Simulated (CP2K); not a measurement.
Crystal: MgS.

```
CELL_PARAMETERS angstrom
4.00664 0.00000 0.00000
2.00332 3.46985 0.00000
2.00332 1.15662 3.27141
ATOMIC_POSITIONS crystal
S 0.25000 0.25000 0.25000
Mg 0.00000 0.00000 0.00000
```

The cell comes from a database or a generator and needn't be the stable form of this composition.

* Program: CP2K 2026.2
* Task: relaxation of cell and atoms
* Functional: RPBE
* Dispersion: D3(BJ)
* Potentials or basis: POTENTIAL_UZH S GTH-PBE-q6, Mg GTH-PBE-q10; TZVP-MOLOPT-PBE-GTH basis
* Density cutoff: 19048 eV
* k mesh: 8 × 8 × 8
* Occupations: fermi-dirac, width 0.05 eV
* Spin: no spin polarisation

At the start: pressure -4.4 GPa; volume 22.74 Å³/atom.

Where does the relaxation end?

Over 6 steps the energy falls by 26.4 meV/atom and the volume is 21.04 Å³/atom (-7.5 %); space group R3m (No. 160, to 0.05 Å).

The path:
| step | energy change (eV) | largest force (eV/Å) | volume (Å³) |
| --- | --- | --- | --- |
| 1 | 0.0000 | 0.0002 | 45.48 |
| 2 | -0.0037 | 0.1511 | 45.34 |
| 3 | -0.0508 | 0.2333 | 41.64 |
| 4 | -0.0529 | 0.1945 | 42.13 |
| 5 | -0.0528 | 0.1981 | 42.09 |
| 6 | -0.0528 | 0.1981 | 42.09 |

Final structure:
```
S Mg
1.0
     3.92663    0.00000    0.00000
     2.00329    3.37747    0.00000
     2.00329    1.15659    3.17342
S Mg
1 1
Cartesian
  1.9833 1.1335 0.7934
  0.0000 0.0000 0.0000
```

Caveat: the potentials were made for another functional, which shifts forces and pressure; the basis of atomic orbitals isn't converged, which shifts pressures, moduli and gaps; the run breaks the cell's symmetry a little.

Run time: the RPBE+D3(BJ) cell relaxation behind this (2 atoms in its input) needed 2.2 min of wall time on one thread of Arm Neoverse V2. Command: `OMP_NUM_THREADS=1 cp2k.psmp -i mgs_vcrelax.inp -o mgs_vcrelax.out`. The host was shared with other jobs.
